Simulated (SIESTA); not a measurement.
## Na3P under changes of volume

One of the cells (23.617 Å³/atom); the others are scaled copies at fixed shape and fractional positions:

```
CELL_PARAMETERS angstrom
4.98000 0.00000 0.00000
-2.49000 4.31281 0.00000
0.00000 0.00000 8.79700
ATOMIC_POSITIONS crystal
P 0.66667 0.33333 0.75000
P 0.33333 0.66667 0.25000
Na 0.66667 0.33333 0.41700
Na 0.33333 0.66667 0.91700
Na 0.66667 0.33333 0.08300
Na 0.33333 0.66667 0.58300
Na 0.00000 0.00000 0.75000
Na 0.00000 0.00000 0.25000
```

- Program: SIESTA 5.4.2
- Functional: PBEsol
- Potentials or basis: PseudoDojo 0.4 standard (PBEsol files)
- Basis: DZP (energy shift 0.003 Ry; two zetas on semicore shells)
- Grid cutoff: 800 Ry
- Energy shift: 0.003 Ry
- k mesh: 4 × 4 × 2
- Occupations: fermi-dirac, width 0.05 eV
- Spin: no spin polarisation

| volume (Å³/atom) | energy over the lowest point (meV/atom) | pressure (GPa) | gap on the mesh (eV) | largest force (eV/Å) |
| --- | --- | --- | --- | --- |
| 22.200 | ? | ? | ? | ? |
| 22.673 | 1.13 | 0.7 | 0.51 | 0.132 |
| 23.145 | 0.00 | 0.1 | 0.46 | 0.137 |
| 23.617 | 0.48 | -0.4 | 0.41 | 0.141 |
| 24.090 | 2.41 | -0.9 | 0.36 | 0.146 |
| 24.562 | 5.65 | -1.3 | 0.31 | 0.150 |
| 25.035 | 10.06 | -1.7 | 0.27 | 0.153 |

What does the run at 22.200 Å³/atom give?

Energy over the lowest point 3.85 meV/atom; pressure 1.3 GPa; gap on the mesh 0.57 eV; largest force 0.127 eV/Å.

Worked out: A Birch-Murnaghan fit of order 3 (a polynomial in V^(-2/3)) to the other rows has its minimum at 23.23 Å³/atom with B0 = V·E''(V) = 26 GPa and B' = 4.3 at fixed shape and positions, which overstates the stiffness. It gives 4.06 meV/atom at 22.200 Å³/atom, against the run's 3.85, and -dE/dV = 1.3 GPa, against 1.3. A straight line through the other rows of the gap, of slope -2.45 eV per unit of ln V (its deformation potential), extrapolates to 0.56 eV, against the run's 0.57.

Energies are extrapolated to zero smearing.

Caveats: the basis of atomic orbitals isn't converged, which shifts pressures, moduli and gaps.

Run times: 7 timed runs behind this (PBEsol single point; inputs of 8 atoms) needed 1.8 to 2.1 min of wall time each (median 2 min), on one thread of Arm Neoverse V2. Launch command of the longest: `siesta Na3P.fdf > Na3P.out 2>&1`. The hosts were shared with other jobs, which can slow a run.
